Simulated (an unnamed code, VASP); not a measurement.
## VH2: VASP beside the unnamed code

```
V H
1.0
     0.00000    2.10506    2.10506
     2.10506    0.00000    2.10506
     2.10506    2.10506    0.00000
V H
1 2
Direct
  0.00000 0.00000 0.00000
  0.25000 0.25000 0.25000
  0.75000 0.75000 0.75000
```

Alike in both runs: functional PBE; k mesh 16 × 16 × 16; occupations gaussian, width 0.1 eV; no spin polarisation.

The unnamed code relaxed the structure, and its values are those at the end. VASP's run is a single point on that final structure, the one shown.

|  | VASP | unnamed code |
| --- | --- | --- |
| version | VASP 6.6.1 | unnamed code |
| potentials or method | VASP PAW PBE potentials, release 64 (V_sv, H) | scalar-relativistic, plane waves, PAW |
| plane-wave cutoff (eV) | 520 | 420 |
| valence electrons in the cell | 15 | 15 |

|  | VASP | unnamed code | unnamed code less VASP |
| --- | --- | --- | --- |
| gap on the k mesh at the Fermi level (eV) | none | none | - |
| pressure (GPa) | 0.1 | 0.0 | -0.09 |

A gap of «none» marks a metal or a gap that the smearing closes. The functional is the same, so the differences come from potentials, cutoffs and numerics.

Time and hardware:

|  | VASP | unnamed code |
| --- | --- | --- |
| wall time | not given | 1.7 s |
| run on | 1 core | 4 threads |
| processor | Intel Xeon 6975P-C (Granite Rapids) | AMD EPYC 9R45 (Zen 5) |
| launch command | `mpirun -np 1 vasp_std > vasp.out` | `dft run input.yaml --threads 4 --pin off --max-ram 9216MiB --backend cpu --events-out ev --progress --plain --runs-dir out` |

Each run was timed once on a shared host, so it is rough. The unnamed code's time covers its whole relaxation, of 5 steps. The unnamed code was a development build. These times show the scale of the cost.
